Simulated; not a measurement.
**Straining AlGaP₂**

Method: DFT PBE, scalar-relativistic, plane waves, PAW. (420 eV cutoff, 8×8×6 k-mesh, Gaussian smearing of 0.02 eV, no spin polarisation)

Starting point, cell and atoms relaxed:

```yaml
crystal:
  lattice:
    - [3.89608, 0.00000, 0.00000]
    - [0.00000, 3.89608, 0.00000]
    - [0.00000, 0.00000, 5.50200]
  atoms:
    - { symbol: Al, position: [0.50000, 0.50000, 0.50000] }
    - { symbol: Ga, position: [0.00000, 0.00000, 0.00000] }
    - { symbol: P, position: [0.00000, 0.50000, 0.25116] }
    - { symbol: P, position: [0.50000, 0.00000, 0.74884] }
```

Deformation: biaxial strain in the a-b plane, with the length and tilt of c and the atoms relaxed, all within the symmetry that the strain leaves. Energies are extrapolated to zero smearing. Gaps are Kohn–Sham gaps over the whole zone.

| strain (%) | ΔE (meV/atom) | a (Å) | b (Å) | c (Å) | gap (eV) |
| --- | --- | --- | --- | --- | --- |
| -4.5 | 38.0 | 3.721 | 3.721 | 5.722 | 1.15 |
| -3.0 | 16.4 | 3.779 | 3.779 | 5.651 | 1.32 |
| -1.5 | 4.0 | 3.838 | 3.838 | 5.578 | 1.48 |
| +0.0 | 0.0 | 3.896 | 3.896 | 5.502 | 1.63 |
| +1.5 | 3.7 | 3.955 | 3.955 | 5.427 | 1.51 |
| +3.0 | 14.3 | 4.013 | 4.013 | 5.350 | 1.31 |
| +4.5 | 31.3 | 4.071 | 4.071 | 5.269 | 1.12 |

(1) What stiffness (1/V) d²E/dε² at zero strain does a cubic fit over all points give?

(2) How does the free axis c answer a small strain?

(3) How fast does the gap move with strain on either side?

Answers

(1) A cubic fit gives (1/V) d²E/dε² = 262 GPa at zero strain (twice the biaxial modulus).

(2) Between the innermost points its strain is -0.91 times the applied one.

(3) 101 meV per percent on the compressed side and -83 meV per percent on the stretched side; it is indirect at -1.5 %, indirect at zero and indirect at +1.5 %.

Cost: 14 of the runs behind this (inputs of 4 atoms) took 2.9 to 50 s of wall time each (median 20 s), on one thread of AMD EPYC 9R45 (Zen 5) or Intel Xeon Platinum 8488C (Sapphire Rapids). Among them: PBE single point, 2.9 s; PBE cell relaxation (6 runs), 31 to 50 s each. Launch command: `dft run input.yaml --threads 1 --pin off --max-ram 2560MiB --backend cpu --events-out ev --progress --plain --runs-dir out`. Each time covers all that its run computed. The hosts were shared, and the program was a development build.
